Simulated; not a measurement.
YPt3: zone-centre modes under pressure

YPt3, Pm-3m, a = 4.064 Å. The structure is a COD entry; whether it is the stable form wasn't checked. The program: PBEsol, PAW, 420 eV, Γ-centred 10×10×10 mesh on 4 atoms, Fermi-Dirac smearing 0.15 eV; no spin polarisation. Cell and atoms are relaxed at each pressure with the symmetry kept; optical modes at Γ by linear response, in cm⁻¹, matched by rank (the highest 3 distinct ones).

| P (GPa) | V (Å³/atom) | ω1 | ω2 | ω3 |
| --- | --- | --- | --- | --- |
| 0 | 16.783 | 123.7 | 125.4 | 202.7 |
| 2 | 16.616 | 126.5 | 129.0 | 207.2 |
| 6 | 16.310 | ? | ? | ? |

Problem. Get each mode's Grüneisen parameter γ = −d ln ω/d ln V from the other rows and predict the missing frequencies.

Solution. ln(V/V0) = 0.0000, -0.0100, -0.0286; a line through ln(ω/ω0) of the 2 known rows gives ω1: γ = 2.238, predicted 131.9, computed 131.8; ω2: γ = 2.830, predicted 136.0, computed 135.8; ω3: γ = 2.196, predicted 215.8, computed 215.5. The worst miss is 0.2 %, or 3 % of the shift under pressure, so a constant γ serves at that level. In a metal these frequencies hang on the mesh and smearing.

Spin–orbit coupling is left out, which can shift energies with elements as heavy as these.

Cost: 3 timed runs behind this (PBEsol phonon) took 3.1 to 3.2 min of wall time each, on one thread of Arm Neoverse V2. Launch command: `dft run input.yaml --threads 1 --pin off --max-ram 3072MiB --backend cpu --events-out ev --progress --plain --runs-dir out`. The hosts were shared, and the program was a development build.
